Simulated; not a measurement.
TiAg:

```
Ag Ti
1.0
     2.90381    0.00000    0.00000
     0.00000    2.90381    0.00000
     0.00000    0.00000    8.13270
Ag Ti
2 2
Cartesian
  1.4519 0.0000 5.0972
  0.0000 1.4519 3.0355
  1.4519 0.0000 0.9476
  0.0000 1.4519 7.1851
```

The cell comes from a database or a generator and needn't be the stable form of this composition.

Base run:

- Program: an electronic-structure code
- Functional: PBEsol
- Potentials or basis: all-electron LAPW, scalar-relativistic
- Cutoff: 238 eV
- Density cutoff: 950 eV
- Basis error allowed: 0.001 eV/atom
- k mesh: 9 × 9 × 4
- Occupations: fermi-dirac, width 0.05 eV
- Spin: no spin polarisation

Its results: pressure -3.7 GPa; largest force 0.129 eV/Å.

**Question.** The run is repeated on the same cell with these changes: functional from PBEsol to LDA; basis error allowed from 0.001 eV/atom to 0.002 eV/atom. What comes out?

**Answer.** Pressure -8.0 GPa; largest force 0.148 eV/Å.

Not every run made on this cell is shown here.

Wall time of the runs with 4 atoms in the input: LDA band structure, 22 s on 2 threads of Arm Neoverse V2; PBEsol single point, 27 s on 2 threads of Arm Neoverse V1. This isn't a like-for-like benchmark. The hosts were shared, so the times are rough. The program was a development build.
